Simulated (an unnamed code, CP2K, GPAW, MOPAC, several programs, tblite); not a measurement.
## Many methods on one cell: WO3 (Pm-3m)

WO3 (Pm-3m) from a database of computed structures, relaxed with r2SCAN in the unnamed code, was computed with several methods. It is cubic, Pm-3m (No. 221); a = 3.796 Å in the conventional setting, 13.68 Å³ an atom. Around W lie 6 O at 1.90 Å; around O lie 2 W at 1.90 Å. The values are computed, spin-unpolarised, and not measurements.

```
W O
1.0
     3.79643    0.00000    0.00000
     0.00000    3.79643    0.00000
     0.00000    0.00000    3.79643
W O
1 3
Direct
  0.00000 0.00000 0.00000
  0.00000 0.00000 0.50000
  0.00000 0.50000 0.00000
  0.50000 0.00000 0.00000
```

Gaps and times are for a single point on this cell; volume and bulk modulus come from each method's own relaxation or energy curve at fixed shape. Times are rough, from shared hosts (Arm Neoverse V1), and each method has its own mesh and cell size. A dagger marks a closed or tiny gap in a crystal that DFT finds insulating: a failure of the method or a wrong SCF state. A star marks a curve whose lowest point is an end point. PM6 (MOPAC), PM7 (MOPAC), GFN1-xTB (tblite), GFN2-xTB (tblite) treat a cluster of cells at its zone centre, which samples few k points: where these miss a band edge, the gap comes out too large for that reason alone. Gaps from k meshes are read at a limited set of points (mesh, symmetry points, PBE's band edges), so each method's own least gap may be somewhat smaller. xTB and the PM methods were fitted mostly to molecules, and can miss a solid's gap by electronvolts. Minimal bases can be far off for gaps. GLLB-SC's gap includes the derivative discontinuity. d marks a direct gap, i an indirect one (no mark: not told apart), a dash a value that wasn't computed or didn't pass its checks.

```tsv
method	kind	gap (eV)	own volume (Å³/atom)	bulk modulus (GPa)	atoms computed	processor time
light PBE (260 eV and a coarse mesh)	light plane-wave	0.67 i	–	–	4	0.85 s
PBE	semilocal	0.65 i	14.00	233	4	1.9 s
r2SCAN	semilocal	0.93 i	13.68	256	4	4.9 s
GFN1-xTB (tblite)	tight binding	1.34	–	–	108	–
PBE/SZV (CP2K)	small basis	overlap 0.21†	14.57	209	4	–
GFN2-xTB (tblite)	tight binding	0.88	15.08*	55*	108	–
GLLB-SC (GPAW)	model potential	1.97	–	–	4	–
PM6 (MOPAC)	semi-empirical	6.56	–	–	108	–
PBE/single zeta (GPAW)	small basis	0.02 i	–	–	4	–
PBE/DZVP (CP2K)	small basis	0.51 i	13.80	234	4	–
PM7 (MOPAC)	semi-empirical	10.79	–	–	108	–
```

Against r2SCAN (0.93 eV) and with closed or daggered gaps left aside, the nearest gap at the points sampled is that of GFN2-xTB (tblite) (-0.05 eV) and the farthest that of PM7 (MOPAC) (+9.86 eV). r2SCAN is only a yardstick of convenience: semilocal gaps usually lie below measured ones, which GLLB-SC and hybrids aim to mend.

Volumes against r2SCAN's: PBE +2.4 %, PBE/SZV (CP2K) +6.5 %, PBE/DZVP (CP2K) +0.9 %.

Spin-orbit coupling is left out, which matters wherever the heavy atoms make up the band edges.
